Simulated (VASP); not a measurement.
Wanted: the native input for a VASP 6.6.1 run.

* Task: relaxation of cell and atoms
* Functional: PBE
* Potentials or basis: VASP PAW PBE potentials, release 64 (Pt, Se)
* Cutoff: 520 eV
* k mesh: 8 × 8 × 5
* Occupations: gaussian, width 0.1 eV
* Spin: no spin polarisation
* Further INCAR settings: ALGO = Normal; EDIFF = 1e-06; IBRION = 2; EDIFFG = -0.01; NSW = 90; ISIF = 3

The structure of PtSe2 lies in POSCAR:

```
PtSe2
1.0
    3.7240000000      0.0000000000      0.0000000000
   -1.8620000000      3.2250786000      0.0000000000
    0.0000000000      0.0000000000      5.0620000000
Pt Se
1 2
Direct
    0.0000000000      0.0000000000      0.0000000000
    0.3333333300      0.6666666700      0.2500000000
    0.6666666700      0.3333333300      0.7500000000
```

The input as run:

INCAR

```
SYSTEM = PtSe2
ALGO     = Normal         ! electronic algorithm
EDIFF    = 1E-6           ! SCF threshold, eV
EDIFFG   = -0.01          ! ionic threshold
ENCUT    = 520            ! plane-wave cutoff, eV
GGA      = PE             ! functional
IBRION   = 2              ! ionic algorithm
ISIF     = 3              ! what is computed and relaxed
ISMEAR   = 0              ! smearing method
LASPH    = .True.         ! aspherical terms in the spheres
LCHARG   = .False.        ! write CHGCAR
LREAL    = .False.        ! projectors in reciprocal space
LWAVE    = .False.        ! write WAVECAR
NELM     = 120            ! most SCF steps
NSW      = 90             ! ionic steps
PREC     = Accurate       ! precision mode
SIGMA    = 0.1            ! smearing width, eV
```

KPOINTS

```
k-points
0
Gamma
  8 8 5
  0 0 0
```

Potentials or basis: VASP PAW PBE potentials, release 64 (Pt, Se).

The run is started by

```console
$ cat potpaw_PBE.64/Pt/POTCAR potpaw_PBE.64/Se/POTCAR > POTCAR
$ mpirun -np 1 vasp_std > vasp.out
```

Results of the run:

The relaxed volume is 25.73 Å³/atom and the relaxed cell is a = 3.754 Å, b = 3.754 Å, c = 6.325 Å, α = 90.00°, β = 90.00°, γ = 120.00°. The space group after relaxing (to 0.05 Å) is P-3m1 (No. 164) and the energy gained by relaxing is 37.0 meV/atom. The ionic steps are 23, the pressure after relaxing is 0.0 GPa and the largest force after relaxing is 0.005 eV/Å. The band gap on the k mesh is 0.80 eV, indirect (least direct gap 1.01 eV).

Caveat: the volume moved by over 15 % at a fixed basis, so the end points are rough; spin-orbit coupling is left out, which moves the levels of the heavy elements; an odd mesh through Γ misses points on the zone boundary, where band edges often lie; this functional lacks dispersion, which binds the layers, so the pressure and a relaxed spacing across them are unreliable, and here the layers came unbound; the volume moved by +27 % from the deposited cell, more than functionals usually miss.

Wall time 3.4 min on 1 thread of Intel(R) Xeon(R) 6975P-C (Granite Rapids) (shared host), peak memory 0.21 GiB.
